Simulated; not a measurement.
# InBi (P4/nmm): a single-point run

Wanted: a converged single-point run for InBi (P4/nmm), and a check of what comes out. The structure is shown as the input types it.

The COD entry's cell or inner coordinates are ideal or old and differ from later refinements, so a difference from it is no clean test against experiment.

Program: an electronic-structure code. Level of theory: DFT PBE, scalar-relativistic, plane waves, PAW. These are calculated values, not measurements.

### Step 1. The starting structure

Symmetry: P4/nmm, No. 129, tetragonal system. The conventional cell has a = 4.983 Å, b = 4.983 Å, c = 5.018 Å, α = 90.00°, β = 90.00°, γ = 90.00°. In (site symmetry -4m2) is surrounded by 4 Bi at 3.18 Å and 4 In at 3.52 Å. Bi (site symmetry 4mm) is surrounded by 4 In at 3.18 Å.

Structure file:

```xyz
4
Lattice="4.9832 0.0000 0.0000 0.0000 4.9832 0.0000 0.0000 0.0000 5.0183" Properties=species:S:1:pos:R:3 pbc="T T T"
In    0.0000    0.0000    0.0000
In    2.4916    2.4916    0.0000
Bi    0.0000    2.4916    1.9747
Bi    2.4916    0.0000    3.0436
```

### Step 2. Running it

input.yaml reads:

```yaml
crystal:
  lattice:
    - [4.983196465, 0.0, 0.0]
    - [0.0, 4.983196465, 0.0]
    - [0.0, 0.0, 5.0182640995]
  atoms:
    - { symbol: In, position: [0.0, 0.0, 0.0] }
    - { symbol: In, position: [0.5, 0.5, 0.0] }
    - { symbol: Bi, position: [0.0, 0.5, 0.3934968593] }
    - { symbol: Bi, position: [0.5, 0.0, 0.6065031407] }
basis:
  ecutwfc: 420
  ecutrho_ratio: 4
kpoints:
  mp_grid: { grid: [8, 8, 8] }
hamiltonian:
  xc: pbe
scf:
  occupations: { method: gaussian, width: 0.05 }
  mixing: { algorithm: anderson, beta: 0.001, ndim: 1 }
  max_iter: 80
output:
  forces: true
  stress: true
```

On the command line:

```
$ dft run input.yaml --threads 4 --pin off --max-ram 7168MiB --backend cpu --events-out ev --progress --plain --runs-dir out
```

**Question.** How will this run end, and is anything wrong with its input?

The program finished normally. That alone doesn't make the input a sound one.

In the input, scf.mixing.algorithm is anderson; scf.mixing.beta is 0.001; scf.mixing.ndim is 1. What could go wrong: mixing too weak. The residual crept for many cycles and then fell at once, which so weak a step can't do by itself: the program changed its mixing. Several mixing settings were changed at once, so this run can't tell how much each is to blame.

Run again and compare: delete scf.mixing.algorithm, scf.mixing.beta and scf.mixing.ndim (the default then holds).

Run times: of two timed runs behind this (inputs of 4 atoms), the shorter took 15 s of wall time and the longer 17 s, on 4 threads of Intel Xeon 6975P-C (Granite Rapids). For example: PBE single point, 17 s. The hosts were shared, so the times are rough. The program was a development build.
